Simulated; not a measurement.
Runs of the program on BN. It takes space group R3m (No. 160, trigonal). The conventional cell has a = 2.502 Å, b = 2.502 Å, c = 10.119 Å, α = 90.00°, β = 90.00°, γ = 120.00°. Around N (site symmetry 3m) lie 3 B at 1.44 Å. B (site symmetry 3m) has 3 N at 1.44 Å as nearest neighbours. The cell is a database's computed one.

| task | level | cell | smearing | points for each segment of the path | gap on the mesh (eV) | pressure (GPa) | relaxed volume (Å³/atom) |
| --- | --- | --- | --- | --- | --- | --- | --- |
| band structure | PBEsol | as given | fermi-dirac 0.05 eV | 14 | 4.19 | 0.7 | - |
| band structure | PBE | as given | fermi-dirac 0.05 eV | 14 | 4.29 | 3.6 | - |
| band structure | revPBE | as given | fermi-dirac 0.05 eV | 14 | (c) | 6.5 | - |
| relaxation of cell and atoms | PBEsol | relaxed | fermi-dirac 0.05 eV | - | 4.24 | 0.0 | 9.45 |
| band structure | LDA | as given | fermi-dirac 0.05 eV | 14 | 4.11 | (b) | - |
| single point | PBE | as given | gaussian 0.011 eV | - | 4.29 | 3.6 | - |
| relaxation of cell and atoms | RPBE | relaxed | fermi-dirac 0.05 eV | - | 4.26 | 0.0 | 13.32 |
| relaxation of cell and atoms | PBE | relaxed | fermi-dirac 0.05 eV | - | 4.39 | 0.0 | (a) |
| band structure | RPBE | as given | fermi-dirac 0.05 eV | 14 | 4.40 | 7.4 | - |
| relaxation of cell and atoms | LDA | relaxed | fermi-dirac 0.05 eV | - | 4.04 | 0.0 | 8.65 |

Alike in all rows: potentials or basis built-in PAW; no spin polarisation; k mesh 12 × 12 × 12; cutoff (eV) 420.

Estimate the missing entries.

(a) 11.42; (b) -4.2; (c) 4.37.

Caveats: the PAW data sets come from PBE, with cores solved anew for the run's functional, which leaves a small shift of forces and pressure (some runs); the plane-wave basis is chosen anew once the cell has moved, so the energies of steps on either side of that aren't comparable (some runs); the volume moved by over 15 % (some runs); the k mesh misses the band edges, so the gap on the mesh is wider than the one along the path (some runs).

Time and hardware: 10 timed runs behind this (inputs of 2 atoms) took 1.5 to 93 s of wall time each (median 3.1 s), on 2 threads of Arm Neoverse V2. Among them: PBE single point, 1.5 s; PBE band structure, 3 s; PBEsol band structure, 3.1 s; RPBE band structure, 3.2 s; LDA cell relaxation, 22 s; RPBE cell relaxation, 93 s. Launch command: `dft run input.yaml --threads 2 --pin off --max-ram 5632MiB --backend cpu --events-out ev --progress --plain --runs-dir out`. This isn't a like-for-like benchmark. The hosts were shared with other jobs. The program was a development build.
